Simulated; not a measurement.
The system is WSeS, a slab with vacuum.

```
W Se S
1.0
     3.24783    0.00000    0.00000
    -1.62392    2.81270    0.00000
     0.00000    0.00000   22.77338
W Se S
2 2 2
Direct
  0.33333 0.66667 0.45132
  0.00000 0.00000 0.15055
  0.00000 0.00000 0.37720
  0.00000 0.00000 0.52538
  0.33333 0.66667 0.21810
  0.33333 0.66667 0.08305
```

| Property | Result |
| --- | --- |
| Program | unnamed code |
| Task | single point |
| Functional | PBEsol |
| Potentials or basis | all-electron LAPW, scalar-relativistic |
| Cutoff | 315 eV (chosen from the basis error) |
| Basis error allowed | 0.001 eV/atom |
| k mesh | 9 × 9 × 2 |
| Occupations | fermi-dirac, width 0.05 eV |
| Spin | no spin polarisation |

On this cell: largest force 0.121 eV/Å; band gap on the k mesh 0.79 eV, direct.

The same run follows on a disturbed copy (atoms moved at random, drawn with an rms of 0.05 Å):

```
CELL_PARAMETERS angstrom
3.24783 0.00000 0.00000
-1.62392 2.81270 0.00000
0.00000 0.00000 22.77338
ATOMIC_POSITIONS crystal
W 0.33469 0.66485 0.45055
W 0.00620 0.99962 0.15383
Se 0.98331 0.98167 0.37902
Se 0.99294 0.00144 0.52426
S 0.34214 0.69113 0.21603
S 0.32038 0.65167 0.08342
```

Q: What does the disturbed cell give?

A: The energy moves by +41.2 meV/atom; largest force 3.169 eV/Å; band gap on the k mesh 0.61 eV, indirect (least direct gap 0.64 eV).

Forces in eV/Å, atoms in the order of the input:
```
W   -0.671 -0.404  0.825
W   -0.762  0.502 -3.035
Se   0.364  0.468 -0.995
Se   0.307 -0.062  0.143
S    0.463 -0.833  2.170
S    0.298  0.330  0.893
```

Stress tensor (GPa, compression positive):
```
-0.12  0.02  0.08
 0.02 -1.06 -1.98
 0.08 -1.98  2.55
```

Caveats: spin-orbit coupling is left out, which moves the levels of the heavy elements.

A k mesh can miss the band edges.

Timing: of two timed runs behind this (PBEsol single point; inputs of 6 atoms), the shorter needed 2.3 min of wall time and the longer 10 min, on 4 threads of Arm Neoverse V1. Launch command: `dft run input.yaml --threads 4 --pin off --max-ram 12288MiB --backend cpu --events-out ev --progress --plain --runs-dir out`. The hosts were shared, so the times are rough. The program was a development build.
